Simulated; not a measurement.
## Sensitivity of the gradients in ZnIn2S4 to the input

This input was run with an electronic-structure code:

```yaml
crystal:
  lattice:
    - [3.924758376, 0.0, 0.0]
    - [-1.962379188, 3.3989404573, 0.0]
    - [0.0, 0.0, 25.309566]
  atoms:
    - { symbol: Zn, position: [0.0, 0.0, 0.411889] }
    - { symbol: Zn, position: [0.0, 0.0, 0.911889] }
    - { symbol: In, position: [0.3333333333, 0.6666666667, 0.097355] }
    - { symbol: In, position: [0.6666666667, 0.3333333333, 0.597355] }
    - { symbol: In, position: [0.6666666667, 0.3333333333, 0.255562] }
    - { symbol: In, position: [0.3333333333, 0.6666666667, 0.755562] }
    - { symbol: S, position: [0.6666666667, 0.3333333333, 0.431723] }
    - { symbol: S, position: [0.3333333333, 0.6666666667, 0.931723] }
    - { symbol: S, position: [0.3333333333, 0.6666666667, 0.194358] }
    - { symbol: S, position: [0.0, 0.0, 0.30514] }
    - { symbol: S, position: [0.0, 0.0, 0.554473] }
    - { symbol: S, position: [0.6666666667, 0.3333333333, 0.694358] }
    - { symbol: S, position: [0.0, 0.0, 0.80514] }
    - { symbol: S, position: [0.0, 0.0, 0.054473] }
kpoints:
  mp_grid: { grid: [8, 8, 2] }
scf:
  occupations: { method: fermi_dirac, width: 0.02 }
  initial_density: { chi_scale: 0.3 }
hamiltonian:
  xc: pbesol
  pseudopotentials: { kind: paw }
output:
  forces: true
  stress: true
  populations: true
  efg:
    quadrupole_moments_barn: { Zn: 0.122, In: 0.772, S: -0.0694 }
    contact_densities: true
total_charge: -1
```

```sh
dft run input.yaml --threads 1 --pin off --max-ram 2560MiB --backend cpu --events-out ev --progress --plain --runs-dir out
```

It converged. Of its output the block on the nuclei alone is shown, without the SCF iterations, energies, forces and stress (one atom of each set):

```
--- PAW observables at the nuclei: V_zz in 10²¹ V/m², potentials from the cell's mean, atoms counted from 1 ---
  atom   1  Zn V_zz =    +8.019704   η = 0.0000   by run symmetry: allowed   C_q = +23.6577 MHz
            electrostatic potential = -3941.658866 V   contact ρ = 166269.031225 e/Å³
  atom   3  In V_zz =    -3.650325   η = 0.0000   by run symmetry: allowed   C_q = -68.1402 MHz
            electrostatic potential = -7934.214530 V   contact ρ = 1131353.130413 e/Å³
  atom   5  In V_zz =    +4.240156   η = 0.0000   by run symmetry: allowed   C_q = +79.1505 MHz
            electrostatic potential = -7934.683011 V   contact ρ = 1131343.108969 e/Å³
  atom   7  S  V_zz =    -9.528839   η = 0.0000   by run symmetry: allowed   C_q = +15.9902 MHz
            electrostatic potential = -1633.472268 V   contact ρ = 19698.943768 e/Å³
  atom   9  S  V_zz =    +9.027162   η = 0.0000   by run symmetry: allowed   C_q = -15.1483 MHz
            electrostatic potential = -1632.605617 V   contact ρ = 19702.987262 e/Å³
  atom  10  S  V_zz =    -2.542631   η = 0.0000   by run symmetry: allowed   C_q = +4.2668 MHz
            electrostatic potential = -1632.821938 V   contact ρ = 19702.621324 e/Å³
  atom  11  S  V_zz =    -7.447453   η = 0.0000   by run symmetry: allowed   C_q = +12.4975 MHz
            electrostatic potential = -1632.227114 V   contact ρ = 19705.101712 e/Å³
```

**Question.** Can these gradients be trusted, and how do they compare with a run on standard settings?

**Answer.** Only as results of these settings. Against the standard input the change is `scf.initial_density.chi_scale`: not typed → 0.3; `hamiltonian.xc`: pbe → pbesol; `total_charge`: not typed → -1. A site carries the number of its first atom; V_zz in 10²¹ V/m².

```tsv
site	V_zz standard	η standard	V_zz here	η here
Zn	8.91	0.00	8.02	0.00
In3	-4.46	0.00	-3.65	0.00
In5	5.29	0.00	4.24	0.00
S7	-8.14	0.00	-9.53	0.00
S9	9.38	0.00	9.03	0.00
S10	-2.93	0.00	-2.54	0.00
S11	-5.65	0.00	-7.45	0.00
```

The largest change of V_zz is on S11, from -5.65 to -7.45. In per cent, |V_zz| changes by -10 on Zn, -20 to -18 on In, -13 to +32 on S (all sites that start above 2). The changed cell holds a charge of -1 on a uniform background, so it isn't the neutral crystal. It has an odd number of electrons and no spin polarisation, so the extra carrier is shared by both spins and spread out, where a real one carries spin and can localise. At these positions the changed run has forces up to 0.4 eV/Å, so its atoms aren't at their own equilibrium. The gap no longer holds the Fermi energy in the changed run, so its gradients also hang on the k-mesh and the smearing. SCF iterations: 9 and 10.

On the reference run: Without spin–orbit coupling (the program notes it for In) the gradients can shift by some per cent, and by up to a factor of two, as the program warns. With a gap of 0.12 eV under a smearing of 0.02 eV the band edges are partly filled, so small gradients can hang on the smearing and the k-mesh.

Of two timed runs behind this (inputs of 14 atoms), the shorter took 63 s of wall time and the longer 74 s, on one thread of Arm Neoverse V2. The hosts were shared with other jobs. The program was a development build.
